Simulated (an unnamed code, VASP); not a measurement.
## Two plane-wave programs on Cu2O (Cuprite)

```
Cu O
1.0
     4.26000    0.00000    0.00000
     0.00000    4.26000    0.00000
     0.00000    0.00000    4.26000
Cu O
4 2
Direct
  0.74916 0.23844 0.74106
  0.74989 0.74585 0.23665
  0.24438 0.75453 0.75575
  0.25527 0.25484 0.24860
  0.49676 0.50802 0.50465
  0.99873 0.00252 0.99968
```

Change from the starting cell: atoms moved at random, drawn with an rms of 0.05 Å.

Alike in both runs: task single point; functional PBE; k mesh 6 × 6 × 6; occupations fermi-dirac, width 0.05 eV; no spin polarisation.

|  | VASP | unnamed code |
| --- | --- | --- |
| version | VASP 6.6.1 | unnamed code |
| potentials or method | VASP PAW PBE potentials, release 64 (Cu, O) | unnamed-code PAW |
| plane-wave cutoff (eV) | 520 | 420 |
| valence electrons in the cell | 56 | 88 |

|  | VASP | unnamed code | unnamed code less VASP |
| --- | --- | --- | --- |
| gap on the k mesh at the Fermi level (eV) | 0.54 | 0.53 | -0.005 |
| least direct gap on the mesh (eV) | 0.54 | 0.53 | -0.005 |
| pressure (GPa) | 4.2 | 3.3 | -0.93 |
| largest component of the traceless stress (GPa) | 0.77 | 0.74 | -0.034 |
| rms of the force components (eV/Å) | 0.259 | 0.250 | -0.0087 |

Atom by atom the forces differ by 0.012 eV/Å (rms over components). The two sets of potentials don't hold the same shells in valence.

Caveats: the pressure holds a Pulay correction of +0.4 GPa for the finite cutoff (unnamed code). A k mesh can miss the band edges.

How long it took:

- unnamed code: 31 s of wall time on 2 threads of an Intel Xeon at 2.7 GHz, started by `dft run input.yaml --threads 2 --pin off --max-ram 5120MiB --backend cpu --events-out ev --progress --plain --runs-dir out`.

Each run was timed once on a shared host, so it is rough. A run may also have computed things that aren't shown. The unnamed code was a development build.
